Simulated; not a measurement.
Compressing Ta2C

The calculation used DFT PBE, scalar-relativistic, plane waves, PAW. Run with 420 eV cutoff, 15×15×8 k-mesh, Gaussian smearing of 0.10 eV, no spin polarisation.

The relaxed crystal:

```xyz
3
Lattice="3.1216 0.0000 0.0000 -1.5608 2.7034 0.0000 0.0000 0.0000 4.9616" Properties=species:S:1:pos:R:3 pbc="T T T"
Ta    0.0000    1.8023    1.2547
Ta    1.5608    0.9011    3.7069
C     0.0000    0.0000    0.0000
```

Cell and atoms are relaxed at each pressure within the symmetry of the start, at zero temperature, so transitions that lower the symmetry aren't seen. The k-mesh given is that at zero pressure and may differ at others. a, b and c are the lengths of the cell vectors above.

Spin–orbit coupling is left out, which can shift energies with elements as heavy as these.

```
P (GPa) V (Å³/atom) V/V0  a (Å) b (Å) c (Å)
     -2        14.07  1.008  3.130  3.130  4.975
      0        13.96  1.000  3.122  3.122  4.962
      2        13.85  0.992  3.114  3.114  4.950
      5        13.70  0.982  3.102  3.102  4.932
     10        13.47  0.965  3.084  3.084  4.905
     20        13.05  0.935  3.051  3.051  4.857
     40        12.38  0.887  2.996  2.996  4.777
```

Task: What bulk modulus and pressure derivative fit these points?

Result: A third-order Birch–Murnaghan fit gives B0 = 259 GPa and B0' = 4.2.

Run times: 7 of the runs behind this (inputs of 3 atoms) took 32 to 67 s of wall time each (median 36 s), on one thread of Intel Xeon Platinum 8488C (Sapphire Rapids), where recorded. Among them: PBE cell relaxation, 67 s. Some hosts were shared, so the times are rough. The program was a development build.
